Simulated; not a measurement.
## Varying the input for TlI

The reference input for the program (plane-wave DFT with PAW):

```yaml
crystal:
  lattice:
    - [4.198, 0.0, 0.0]
    - [0.0, 4.198, 0.0]
    - [0.0, 0.0, 4.198]
  atoms:
    - { symbol: Tl, position: [0.0, 0.0, 0.0] }
    - { symbol: I, position: [0.5, 0.5, 0.5] }
basis:
  ecutwfc: 420
kpoints:
  mp_grid: { grid: [4, 4, 4] }
hamiltonian:
  xc: pbe
scf:
  occupations: { method: gaussian, width: 0.1 }
output:
  forces: true
  stress: true
  eigenvalues: true
```

Command:

```bash
dft run input.yaml --threads 1 --pin off --max-ram 1331MiB --backend cpu --events-out ev --progress --plain --runs-dir out
```

The run converges in 6 SCF iterations on 10 irreducible k-points: pressure 1.37 GPa, gap on the sampled k-points 1.68 eV.

Settings here are deliberately varied, not converged. Each trial's input is given as a difference from the reference's; energies are extrapolated to zero smearing where there is one, and pressure is positive in compression. Charged cells sit in a uniform background, and their pressures hang on that convention.

Trial 1:

```diff
 kpoints:
-  mp_grid: { grid: [4, 4, 4] }
+  mp_grid: { kspacing: 0.95 }
 scf:
-  occupations: { method: gaussian, width: 0.1 }
+  occupations: { method: fermi_dirac, width: "100 K" }
```

The run converges in 6 SCF iterations on 4 irreducible k-points: energy 323 meV per atom above the reference, pressure 4.94 GPa, gap on the sampled k-points 1.51 eV.

Trial 2 (one atom moved):

```diff
 crystal:
   atoms:
-    - { symbol: Tl, position: [0.0, 0.0, 0.0] }
+    - { symbol: Tl, position: [0.0, 0.0, 0.0119104335] }
 kpoints:
-  mp_grid: { grid: [4, 4, 4] }
+  mp_grid: { grid: [5, 3, 2] }
```

The run converges in 6 SCF iterations on 12 irreducible k-points: energy 60.0 meV per atom above the reference, pressure 1.82 GPa, largest force 0.003 eV/Å, gap on the sampled k-points 1.95 eV. It warns that the mesh lowers the symmetry.

Trial 3:

```diff
 basis:
-  ecutwfc: 420
+  ecutwfc: 250
 kpoints:
-  mp_grid: { grid: [4, 4, 4] }
+  mp_grid: { grid: [5, 3, 2] }
 hamiltonian:
+  hubbard: { sites: [{ site: 4, l: d, u_eff: 3.0 }] }
 scf:
+  mixing: { algorithm: anderson, beta: 0.085, preconditioner: kerker }
+  initial_density: { chi_scale: 0, normalization: atom }
+  max_iter: 63
```

The program refuses the input:

```text
Error: invalid value for `hamiltonian.hubbard.sites[].site`: index 4 out of range (n_sites = 2)
```

Next try, with these keys changed back:

```diff
 hamiltonian:
-  hubbard: { sites: [{ site: 4, l: d, u_eff: 3.0 }] }
```

The run converges in 17 SCF iterations on 12 irreducible k-points: energy 866 meV per atom above the reference, pressure 1.84 GPa (unreliable at so low a cutoff), gap on the sampled k-points 1.95 eV. It warns that the cutoff lies under the recommended one, 420 eV for these potentials; that the mesh lowers the symmetry.

Trial 4:

```diff
 hamiltonian:
-  xc: pbe
+  xc: rpbe
```

The run converges in 6 SCF iterations on 10 irreducible k-points: pressure 3.03 GPa, gap on the sampled k-points 1.80 eV.

Trial 5:

```diff
 basis:
-  ecutwfc: 420
+  ecutwfc: 320
+  ecutrho_ratio: 12
 kpoints:
-  mp_grid: { grid: [4, 4, 4] }
+  mp_grid: { grid: [3, 1, 2] }
 hamiltonian:
-  xc: pbe
+  xc: pbesol
 scf:
+  n_extra_bands: 12
+  mixing: { beta: 0.28, ndim: 2, preconditioner: local_kerker }
+  initial_density: { chi_scale: 0, normalization: atom }
+  max_iter: 86
```

The run converges in 8 SCF iterations on 4 irreducible k-points: pressure 3.50 GPa, gap on the sampled k-points 1.70 eV. It warns that the cutoff lies under the recommended one, 420 eV for these potentials; that the mesh lowers the symmetry.

Trial 6:

```diff
 scf:
+  n_extra_bands: 3
+relax:
+  adjacent_minimum: "off"
+  f_tol: 0.02
+  max_steps: 10
+  cell: {}
```

The relaxation ends after 5 steps and 28 SCF iterations, 10.5 meV per atom in free energy under its start, at 39.65 Å³/atom: energy 10.5 meV per atom below the reference, pressure 0.00 GPa, gap on the sampled k-points 1.97 eV.

Trial 7:

```diff
 basis:
+  ecutrho_ratio: 2
 kpoints:
-  mp_grid: { grid: [4, 4, 4] }
+  mp_grid: { grid: [1, 1, 1] }
 hamiltonian:
-  xc: pbe
+  xc: lda
 scf:
+  n_extra_bands: 2
+  max_iter: 69
 output:
+  populations: true
+accuracy: medium
```

The run converges in 7 SCF iterations on 1 irreducible k-point: pressure -0.07 GPa, gap on the sampled k-points 6.57 eV. It warns that the density cutoff lies under the recommended one.

Trial 8 (atoms moved):

```diff
 crystal:
   atoms:
-    - { symbol: Tl, position: [0.0, 0.0, 0.0] }
-    - { symbol: I, position: [0.5, 0.5, 0.5] }
+    - { symbol: Tl, position: [-0.0357053098, -0.0220690689, -0.0108434326] }
+    - { symbol: I, position: [0.5097170051, 0.4553708468, 0.4726044166] }
+total_charge: 2
 basis:
-  ecutwfc: 420
+  ecutwfc: "19 Ha"
+  ecutrho_ratio: 8
 kpoints:
-  mp_grid: { grid: [4, 4, 4] }
+  mp_grid: { grid: [1, 1, 1], shift: [0.25, 0.25, 0.25] }
 scf:
-  occupations: { method: gaussian, width: 0.1 }
+  occupations: { method: gaussian, width: 0.096 }
 output:
+  populations: true
```

The run converges in 8 SCF iterations on 1 irreducible k-point: pressure -5.45 GPa (with the neutralising background of the charged cell), largest force 0.696 eV/Å, gap on the sampled k-points 0.69 eV.

Wall-clock times with 2 atoms in the input, where recorded: LDA single point, 1.4 s; PBE single point (5 runs), 1.3 to 3.4 s each; RPBE single point, 2.5 s; PBEsol single point, 2.8 s; PBE cell relaxation, 11 s. They ran on one thread (processor not recorded). The times give a sense of scale, and aren't a controlled comparison. The program was a development build.
